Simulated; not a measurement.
Property card for MgZn2O3

These are results of DFT PBE, scalar-relativistic, plane waves, PAW, not measurements.

Plane waves to 420 eV, a k mesh through Γ of 12×12×4 on the computed 6-atom cell and Gaussian smearing (0.02 eV); no spin polarisation.

The structure is relaxed at this level of theory with its symmetry kept, and needn't be the ground state of this composition.

```
CELL_PARAMETERS angstrom
3.04791 0.00000 0.00000
-1.52395 2.63957 0.00000
0.00000 0.00000 7.43802
ATOMIC_POSITIONS crystal
Mg 0.00000 0.00000 0.00000
Zn 0.33333 0.66667 0.66864
Zn 0.66667 0.33333 0.33136
O 0.33333 0.66667 0.16055
O 0.66667 0.33333 0.83945
O 0.00000 0.00000 0.50000
```

(1) Formation energy from the elements' standard states (uncorrected)?

(2) Kohn–Sham band gap?

(3) Orbital (Löwdin) character of the top 1 eV of the valence band?

(4) Orbital (Löwdin) character of the lowest 1 eV of the conduction band?

(5) Bader charge by site (e)?

Answers

(1) -1.745 eV/atom.

(2) 1.74 eV.

(3) O 2p 82 %, Zn 3d 16 %.

(4) Zn 4s 41 %, O 2s 28 %, O 2p 19 %, Mg 3s 11 %.

(5) Mg (1 in the cell) 1.72, Zn (2 in the cell) 1.25, O (2 in the cell) -1.48, O (1 in the cell) -1.26.

It was relaxed from a Materials Project cell. Kohn–Sham gaps at this level usually fall short of measured ones. Löwdin shares on free-atom orbitals overweight diffuse shells in the empty bands.

Wall time of the runs with 6 atoms in the input, where recorded: PBE cell relaxation, 53 s; PBE single point, 83 s. They ran on one thread of AMD EPYC 7R43 (Zen 3). Launch command: `dft run input.yaml --threads 1 --pin off --max-ram 2560MiB --backend cpu --events-out ev --progress --plain --runs-dir out`. The times give a sense of scale, and aren't a controlled comparison. The hosts were shared, so the times are rough. The program was a development build.
